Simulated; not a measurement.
**CrBrO under changes of volume**

One of the cells (17.396 Å³/atom); the others are scaled copies at fixed shape and fractional positions:

```
Br Cr O
1.0
     3.23200    0.00000    0.00000
     0.00000    3.86300    0.00000
     0.00000    0.00000    8.36000
Br Cr O
2 2 2
Direct
  0.50000 0.00000 0.68000
  0.00000 0.50000 0.32000
  0.00000 0.00000 0.89800
  0.50000 0.50000 0.10200
  0.50000 0.00000 0.03500
  0.00000 0.50000 0.96500
```

```yaml
Program: an electronic-structure code
Functional: PBE
Potentials_or_basis: built-in PAW
Cutoff: "420 eV (not typed: the program's choice for these potentials)"
k_mesh: 8 × 7 × 4
Occupations: fermi-dirac, width 0.05 eV
Spin: collinear spin, ferromagnetic start
Starting_moments: "[0.0, 0.0, 3.0, 3.0, 0.0, 0.0] μB"
```

```csv
volume (Å³/atom),energy over the lowest point (meV/atom),pressure (GPa),gap on the mesh (eV),largest force (eV/Å)
16.352,?,?,?,?
16.700,51.08,10.9,0.37,1.583
17.048,30.43,8.1,0.35,1.416
17.396,15.54,5.6,0.34,1.260
17.744,5.84,3.4,0.33,1.115
18.092,0.80,1.3,0.32,0.979
18.440,0.00,-0.5,0.31,0.852
```

Q: What does the run at 16.352 Å³/atom give?

A: Energy over the lowest point 78.13 meV/atom; pressure 14.0 GPa; gap on the mesh 0.38 eV; largest force 1.763 eV/Å.

Worked out: A Birch-Murnaghan fit of order 3 (a polynomial in V^(-2/3)) to the other rows has its minimum at 18.34 Å³/atom with B0 = V·E''(V) = 95 GPa and B' = 4.4 at fixed shape and positions, which overstates the stiffness. It gives 78.12 meV/atom at 16.352 Å³/atom, against the run's 78.13, and -dE/dV = 14.0 GPa, against 14.0. A straight line through the other rows of the gap, of slope -0.577 eV per unit of ln V, extrapolates to 0.38 eV, against the run's 0.38.

Energies are extrapolated to zero smearing.

Caveats: odd divisions of the mesh miss points on the zone boundary, where band edges often lie, so the gap on the mesh can be too wide; this functional lacks dispersion, which binds the layers, so the pressure and a relaxed spacing across them are unreliable; only a ferromagnetic start was run, and an antiferromagnetic order may lie lower in energy; forces of over 1 eV/Å show positions far from the minimum, so gaps and moduli don't describe the material at rest (some runs).

A mesh can miss the band edges. Spin-orbit coupling on Br is left out.

Time and hardware: 7 timed runs behind this (PBE single point; inputs of 6 atoms) needed 17 to 25 s of wall time each (median 20 s), on 2 threads of Arm Neoverse V2. Launch command: `dft run input.yaml --threads 2 --pin off --max-ram 5120MiB --backend cpu --events-out ev --progress --plain --runs-dir out`. The hosts were shared with other jobs. The program was a development build.
